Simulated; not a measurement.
## ZrSe3: computed properties

Level of theory: DFT PBE, scalar-relativistic, plane waves, PAW.

Cutoff 420 eV; k points 8×10×4 on the computed 8-atom cell (Γ-centred); Gaussian smearing, width 0.02 eV; no spin polarisation.

The structure is relaxed at this level of theory with its symmetry kept, and needn't be the ground state of this composition.

Space group P2_1/m (No. 11), monoclinic, a = 5.483 Å, b = 3.781 Å, c = 10.266 Å, β = 97.0°. Around Zr lie 8 Se at 2.75–2.91 Å; Se on its first site has 1 Se at 2.37 Å and 2 Zr at 2.76 Å; around Se on its second site lie 1 Se at 2.37 Å and 2 Zr at 2.76 Å; around Se on its third site lie 4 Zr at 2.75–2.91 Å.

* Volume per atom: 178.2 bohr³
* Formation energy from the elements' standard states (uncorrected): -1.071 eV/atom
* Kohn–Sham band gap: 0.45 eV, indirect from (-0.076, 0.000, 0.005) to A
* Orbital (Löwdin) character of the top 1 eV of the valence band: Se 4p 79 %, Zr 4d 19 %
* Orbital (Löwdin) character of the lowest 1 eV of the conduction band: Se 4p 55 %, Zr 4d 37 %
* Electron masses at the edge by direction of the standard setting (m_e; one valley, along these axes only; no spin-orbit coupling): x: 0.27; y: 3.2; z: 1.4
* Hole masses at the edge by direction of the standard setting (m_e; one valley, along these axes only; no spin-orbit coupling): x: 4.6; y: 0.19; z: 6.2
* Bader charge by site (e): Zr (2 in the cell) 1.85, Se (2 in the cell) -0.44, Se (2 in the cell) -0.44, Se (2 in the cell) -0.97

The cell holds layers, chains or molecules and no dispersion correction was added, so their binding is poorly described.

It was relaxed from a cell as deposited in COD. Kohn–Sham gaps at this level usually fall short of measured ones. Löwdin shares on free-atom orbitals overweight diffuse shells in the empty bands.

Wall times with 8 atoms in the input, where recorded: PBE cell relaxation, 3.1 min; PBE single point, 6.8 min. They ran on one thread of AMD EPYC 7R43 (Zen 3). Launch command: `dft run input.yaml --threads 1 --pin off --max-ram 2560MiB --backend cpu --events-out ev --progress --plain --runs-dir out`. This isn't a like-for-like benchmark. The hosts were shared, and the program was a development build.
